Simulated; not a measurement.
Calculated electric field gradients for MgIn2O4

The cell is a computed structure from the Materials Project (it need not be an observed phase).

Space group Imma (No. 74); a = 6.3281, b = 6.4376, c = 8.9641 Å.

| site | Wyckoff | site symmetry | x | y | z |
| --- | --- | --- | --- | --- | --- |
| Mg | 4c | .2/m. | 0.2500 | 0.2500 | 0.2500 |
| In3 | 4e | mm2 | 0.0000 | 0.7500 | 0.1307 |
| In5 | 4b | 2/m.. | 0.5000 | 0.0000 | 0.0000 |
| O7 | 8h | m.. | 0.5000 | 0.0243 | 0.2429 |
| O9 | 8i | .m. | 0.2638 | 0.2500 | 0.0127 |

One atom of each set is listed; the run and its k-mesh use a cell of 14 atoms with edges of 6.36, 6.36, 6.36 Å.

Level of theory: DFT, r2SCAN, plane waves and PAW, scalar-relativistic, 500 eV cutoff, Γ-centred 5×5×5 k-points, Fermi–Dirac smearing 0.02 eV.

Conventions: |V_zz| ≥ |V_yy| ≥ |V_xx|, η = (V_xx − V_yy)/V_zz, C_Q = eQV_zz/h.

²⁵Mg: I = 5/2, Q = 199.4 mb; 115In: I = 9/2, Q = 772.0 mb; 17O: I = 5/2, Q = -25.58 mb. Nuclear quadrupole moments: year-2017 set (Pyykkö).

Question: Give the quadrupolar parameters of the distinct sites.

Answer: 

```tsv
site	atoms	first shell	V_zz (10²¹ V/m²)	η	C_Q (MHz)
Mg	2	6 O at 2.13–2.15 Å	-0.095	0.95	-0.459
In3	2	4 O at 2.10–2.11 Å	-2.83	0.86	-52.9
In5	2	6 O at 2.18–2.20 Å	-3.77	0.22	-70.4
O7	4	2 In at 2.10–2.18 Å, 2 Mg at 2.15 Å	6.73	0.63	-4.16
O9	4	3 In at 2.11–2.20 Å, 1 Mg at 2.13 Å	5.27	0.66	-3.26
```

At this cell the r2SCAN pressure is -6 GPa, so with r2SCAN the cell would shrink if it were relaxed. The entry's cell may itself be off. Without spin–orbit coupling (the program notes it for In) the gradients can shift by some per cent, and by up to a factor of two, as the program warns. Where η is near 1 the sign of V_zz means little.

A run of the calculation behind this (14 atoms in its input) needed 47 s of wall time on one thread of Intel Xeon 6975P-C (Granite Rapids). Command: `dft run input.yaml --threads 1 --pin off --max-ram 2560MiB --backend cpu --events-out ev --progress --plain --runs-dir out`. The host was shared with other jobs. The program was a development build.
